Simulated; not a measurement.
Input for the program (plane-wave DFT), YMg:

```yaml
crystal:
  lattice:
    - [3.797, 0.0, 0.0]
    - [0.0, 3.797, 0.0]
    - [0.0, 0.0, 3.797]
  atoms:
    - { symbol: "Y", position: [0.5, 0.5, 0.5] }
    - { symbol: Mg, position: [0.0, 0.0, 0.0] }
basis:
  ecutwfc: "23 Ha"
kpoints:
  mp_grid: { grid: [2, 2, 2] }
hamiltonian:
  xc: lda
  dispersion: d3bj
scf:
  occupations: { method: tetrahedron }
  max_iter: 30
  convergence: { dr2_threshold: "1e-8 eV" }
output:
  forces: true
  stress: true
  eigenvalues: true
magnetization:
  spin_polarized: true
  initial_magnetization: 0.0
```

Command:

```bash
dft run input.yaml --threads 1 --pin off --max-ram 1331MiB --backend cpu --events-out ev --progress --plain --runs-dir out
```

Output, shortened (HF is the Harris–Foulkes energy, dr2 the density residual in eV):

```text
Warning: output.stress: scf.convergence.dr2_threshold = 1e-8 eV is looser than the 2e-10 eV advised for a printed stress (1e-10 eV for each atom of the cell: 2). What an SCF threshold leaves in a stress goes as its square root, and in the free energy as the threshold itself …
band count auto-derived: 19 (N_el = 21.0; filled up to band 11; 15 by the electrons, moments and atoms)
Pseudopotential: Y, paw, valence charge 11, recommended cutoff 420 eV (normal)
Pseudopotential: Mg, paw, valence charge 10, recommended cutoff 420 eV (normal)
Crystal: 2 atoms, lattice volume = 54.742 Å³
Basis set: ecut = 625.8618 eV, 1935 PW (Γ)
Bands: 19, of which v1, the nominal top of the filled ones, is band 11 counted from 1 (10 counted from 0)
Symmetry: 48 space group operations
Space group: Pm-3m (ITA 221), of the structure as read, at distance tolerance 3.8e-5 Å
k-points: 4 of 8
PAW frozen core: Y, regenerated for the run's functional, and the local potential with it (the file was generated under x = pbe(κ = 0.804, μ = 0.2195), c = pbe(β = 0.0667))
PAW frozen core: Mg, regenerated for the run's functional, and the local potential with it (the file was generated under x = pbe(κ = 0.804, μ = 0.2195), c = pbe(β = 0.0667))
Initial density: superposition of atomic densities
SCF iter   1: HF=-5648.243688 eV  Δρ=7.68e-3 (↑7.68e-3 ↓7.68e-3) dr2=1.96e-1  dr2_m=0.00e0  M=0.000 μB ∫|m|=0.000 μB
SCF iter   2: HF=-5648.209607 eV  Δρ=5.90e-3 (↑5.90e-3 ↓5.90e-3) dr2=1.28e-1  dr2_m=0.00e0  M=0.000 μB ∫|m|=0.000 μB
SCF iter   3: HF=-5648.158851 eV  Δρ=1.13e-3 (↑1.13e-3 ↓1.13e-3) dr2=4.41e-3  dr2_m=0.00e0  M=0.000 μB ∫|m|=0.000 μB
SCF iter   4: HF=-5648.157251 eV  Δρ=1.80e-4 (↑1.80e-4 ↓1.80e-4) dr2=1.23e-4  dr2_m=0.00e0  M=0.000 μB ∫|m|=0.000 μB
SCF iter   5: HF=-5648.157858 eV  Δρ=6.86e-5 (↑6.86e-5 ↓6.86e-5) dr2=1.63e-5  dr2_m=0.00e0  M=0.000 μB ∫|m|=0.000 μB
SCF iter   6: HF=-5648.157719 eV  Δρ=1.83e-5 (↑1.83e-5 ↓1.83e-5) dr2=1.09e-6  dr2_m=0.00e0  M=0.000 μB ∫|m|=0.000 μB
SCF iter   7: HF=-5648.157676 eV  Δρ=1.74e-6 (↑1.74e-6 ↓1.74e-6) dr2=1.05e-8  dr2_m=0.00e0  M=0.000 μB ∫|m|=0.000 μB
SCF iter   8: F=-5648.157672 eV  HF=-5648.157672 eV  Δρ=2.57e-7 (↑2.57e-7 ↓2.57e-7) dr2=2.12e-10  dr2_m=0.00e0  M=0.000 μB ∫|m|=0.000 μB
SCF 1 converged in 8 iterations: F = -5648.157672 eV  dr2 = 2.12e-10
SCF converged after 8 iterations
Magnetization: 0.0000 μB (10.5000 up, 10.5000 down)
Absolute magnetization: 0.0000 μB (∫|ρ↑−ρ↓|)
Per-site moments (μB) at R_I (Å): [(0.0, 1.3564), (0.0, 1.3564)]
Free energy (F): -5648.157672 eV
E sigma→0 (E₀):  -5648.157672 eV
Entropy (-TS):   -0.088305 eV (-44.153 meV/atom)
Fermi energy:    7.721940 eV
--- Forces (eV/Å), atoms counted from 1 ---
  atom   1  Y     -0.00000000    -0.00000000     0.00000000
  atom   2  Mg    -0.00000000    -0.00000000     0.00000000
--- Stress (GPa, compression-positive) ---
       -6.288300       0.000000       0.000000
        0.000000      -6.288300       0.000000
        0.000000       0.000000      -6.288300
  P = ⅓ Tr σ = -6.2883 GPa (-62.883 kbar)
```

These settings were drawn at random to show what each does; none of the numbers is a converged property of the crystal.

Wall-clock times with 2 atoms in the input: PBE single point, 4.3 s; LDA+D3(BJ) single point, 5 s. They ran on one thread (processor not recorded). Each time covers all that its run computed. The program was a development build.
